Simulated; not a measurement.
CSO under changes of volume

One of the cells (25.353 Å³/atom); the others are scaled copies at fixed shape and fractional positions:

```
CELL_PARAMETERS angstrom
3.29399 1.90179 2.02352
-3.29399 1.90179 2.02352
0.00000 -3.80357 2.02352
ATOMIC_POSITIONS crystal
S 0.54100 0.54100 0.54100
O 0.99149 0.99149 0.99149
C 0.79770 0.79770 0.79770
```

The cell comes from a database or a generator and needn't be the stable form of this composition.

```yaml
Program: an electronic-structure code
Functional: PBE
Potentials_or_basis: built-in PAW
Cutoff: "420 eV (not typed: the program's choice for these potentials)"
k_mesh: 7 × 7 × 7
Occupations: fermi-dirac, width 0.05 eV
Spin: no spin polarisation
```

```csv
volume (Å³/atom),energy over the lowest point (meV/atom),pressure (GPa),gap on the mesh (eV),largest force (eV/Å)
23.831,20.81,4.5,5.07,2.129
24.338,?,?,?,?
24.845,2.35,1.4,4.97,0.876
25.353,0.00,0.1,4.92,0.956
25.860,1.63,-1.1,4.87,1.373
26.367,6.96,-2.2,4.82,2.057
26.874,15.58,-3.2,4.77,2.696
```

**Question.** What does the run at 24.338 Å³/atom give?

**Answer.** Energy over the lowest point 9.16 meV/atom; pressure 2.9 GPa; gap on the mesh 5.02 eV; largest force 1.480 eV/Å.

Worked out: A Birch-Murnaghan fit of order 3 (a polynomial in V^(-2/3)) to the other rows has its minimum at 25.39 Å³/atom with B0 = V·E''(V) = 63 GPa and B' = 3.8 at fixed shape and positions, which overstates the stiffness. It gives 9.15 meV/atom at 24.338 Å³/atom, against the run's 9.16, and -dE/dV = 2.9 GPa, against 2.9. A straight line through the other rows of the gap, of slope -2.5 eV per unit of ln V, gives 5.02 eV, against the run's 5.02.

Energies are extrapolated to zero smearing.

Caveats: odd divisions of the mesh miss points on the zone boundary, where band edges often lie, so the gap on the mesh can be too wide; forces of over 1 eV/Å show positions far from the minimum, so gaps and moduli don't describe the material at rest (some runs).

A mesh can miss the band edges.

Time and hardware: 7 timed runs behind this (PBE single point; inputs of 3 atoms) took 2.8 to 4.3 s of wall time each (median 3.2 s), on one thread of Intel Xeon at 2.3 GHz. Launch command: `dft run input.yaml --threads 1 --pin off --max-ram 3584MiB --backend cpu --events-out ev --progress --plain --runs-dir out`. The hosts were shared, so the times are rough. The program was a development build.
